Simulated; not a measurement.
All cells below were computed with r2SCAN (plane-wave PAW, no spin polarisation, atoms fixed as given).

Problem. Which of them gave these results: no gap, pressure 2.5 GPa, largest force 1.07 eV/Å, largest positive Bader charge +0.64 e?
A.
TlAgI2 (500 eV, 5×5×5 mesh on the cell that ran, as a rule the primitive one, fermi-dirac 0.0504 eV)
```
I Tl Ag
1.0
    -4.21887    4.21887    3.87488
     4.21887   -4.21887    3.87488
     4.21887    4.21887   -3.87488
I Tl Ag
4 2 2
Direct
  0.68200 0.18200 0.86400
  0.18200 0.31800 0.50000
  0.31800 0.81800 0.13600
  0.81800 0.68200 0.50000
  0.25000 0.25000 0.00000
  0.75000 0.75000 0.00000
  0.25000 0.75000 0.50000
  0.75000 0.25000 0.50000
```
B.
PaAs2 (500 eV, 8×8×4 mesh on the cell that ran, as a rule the primitive one, fermi-dirac 0.1 eV)
Space group P4/nmm:1 (No. 129). a = 4.004 Å, b = 4.004 Å, c = 8.201 Å, α = 90.00°, β = 90.00°, γ = 90.00°
```csv
atom,site,symmetry,x,y,z
As,2c,4mm,0.0000,0.5000,0.3300
As,2a,-4m2,0.0000,0.0000,0.0000
Pa,2c,4mm,0.0000,0.5000,0.7350
```
C.
CsGe (500 eV, 7×7×8 mesh on the cell that ran, as a rule the primitive one, gaussian 0.0358 eV)
Space group Cmcm (No. 63). a = 5.212 Å, b = 12.307 Å, c = 4.430 Å, α = 90.00°, β = 90.00°, γ = 90.00°
| atom | site | symmetry | x | y | z |
| --- | --- | --- | --- | --- | --- |
| Cs | 4c | m2m | 0.5000 | 0.6400 | 0.2500 |
| Ge | 4c | m2m | 0.5000 | 0.9360 | 0.2500 |

Solution. C. The others gave PaAs2: no gap, 2.1 GPa; TlAgI2: gap 2.11 eV, -0.3 GPa.

Origins: PaAs2, a database entry at a rescaled volume; TlAgI2, a database entry at a rescaled volume; CsGe, a known structure type with other elements, at an estimated volume. Caveats for one or more cells: no spin-orbit coupling, which can shift this gap by tenths of an eV; the mesh misses a band edge that the path finds.

Cost: 3 timed runs behind this (inputs of 4 to 8 atoms) needed 75 s to 1.7 min of wall time each, on one thread (processor not recorded). The program was a development build.
